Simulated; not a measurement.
# NiTe2 (P-3m1): equation of state

The task here is to estimate one member of a computed series from the others.

The COD entry's cell or inner coordinates are ideal or old and differ from later refinements, so a difference from it is no clean test against experiment.

Computed with an electronic-structure code (DFT r²SCAN, scalar-relativistic, plane waves, PAW, unless a step's input says otherwise).

The runs add the D3(BJ) dispersion term to the functional named.

## The system as given

Symmetry: P-3m1, No. 164, trigonal system. The conventional cell has a = 3.847 Å, b = 3.847 Å, c = 5.255 Å, α = 90.00°, β = 90.00°, γ = 120.00°. Ni (site symmetry -3m) has 6 Te at 2.57 Å as nearest neighbours. Te (site symmetry 3m) has 3 Ni at 2.57 Å as nearest neighbours.

Structure file:

```
Ni Te
1.0
     3.84715    0.00000    0.00000
    -1.92358    3.33173    0.00000
     0.00000    0.00000    5.25461
Ni Te
1 2
Direct
  0.00000 0.00000 0.00000
  0.33333 0.66667 0.24685
  0.66667 0.33333 0.75315
```

This cell comes from an earlier session at r²SCAN: 22.451 Å³/atom at 0.00 GPa, on a 10×10×6 mesh.

Volume factors to run: 0.980, 1.020, 0.960, 1.040.

Set-up of the first run:

input.yaml reads:

```yaml
crystal:
  lattice:
    - [3.8213294502, 0.0, 0.0]
    - [-1.9106647251, 3.3093683801, 0.0]
    - [0.0, 0.0, 5.219347427]
  atoms:
    - { symbol: Ni, position: [0.0, 0.0, 0.0] }
    - { symbol: Te, position: [0.3333333333, 0.6666666667, 0.246851958] }
    - { symbol: Te, position: [0.6666666667, 0.3333333333, 0.753148042] }
basis:
  ecutwfc: 500
  ecutrho_ratio: 4
kpoints:
  mp_grid: { grid: [10, 10, 6] }
hamiltonian:
  xc: r2scan
  dispersion: d3bj
scf:
  occupations: { method: gaussian, width: 0.05 }
output:
  forces: true
  stress: true
  eigenvalues: true
relax:
  f_tol: 0.01
  max_steps: 40
  cell: { stress_tol: 0.1, fix: [volume] }
```

Run with:

```console
> dft run input.yaml --threads 4 --pin off --max-ram 10240MiB --backend cpu --events-out ev --progress --plain --runs-dir out
```

Among the steps run: At 0.980 of the relaxed volume; At 1.020 of the relaxed volume; Volume × 0.960; Volume × 1.040.

One of the session's tables, all rows but one given; the rest of the session is left out.

```
volume (Å³/atom)  energy (meV/atom)  pressure (GPa)
          21.553               6.61            2.46
          22.002               1.66            1.16
          22.451               0.00            0.00
          22.900                  ?               ?
          23.349               4.96           -1.70
```

**Question.** Estimate the row for volume (Å³/atom) = 22.900.

Worked estimate for «energy (meV/atom)». A straight line through the neighbours (22.451, 0.00) and (23.349, 4.96) gives 0.00 + (4.96 − 0.00) × (22.900 − 22.451) / (23.349 − 22.451) = 2.48; a parabola fitted to 3 rows on both sides gives 1.10.

As computed: energy (meV/atom): 1.29; pressure (GPa): -0.95. In «energy (meV/atom)» the line misses by +1.19 and the parabola by -0.19.

volume (Å³/atom), energy (meV/atom) and a bar:
```
    21.55        6.6 ##############################
    22.00        1.7 ########
    22.45        0.0 
    22.90        1.3 ######
    23.35        5.0 #######################
```

To keep in mind: Spin–orbit coupling is left out, though the cell holds Te; it can open a gap where p bands cross. Warnings in the runs' records: dispersion damping borrowed.

Wall times with 3 atoms in the input, where recorded: r2SCAN+D3(BJ) single point, 40 s; r2SCAN+D3(BJ) fixed-volume relaxation (4 runs), 39 to 47 s each. They ran on 4 threads of Arm Neoverse N1. This isn't a like-for-like benchmark. The hosts were shared, so the times are rough. The program was a development build.
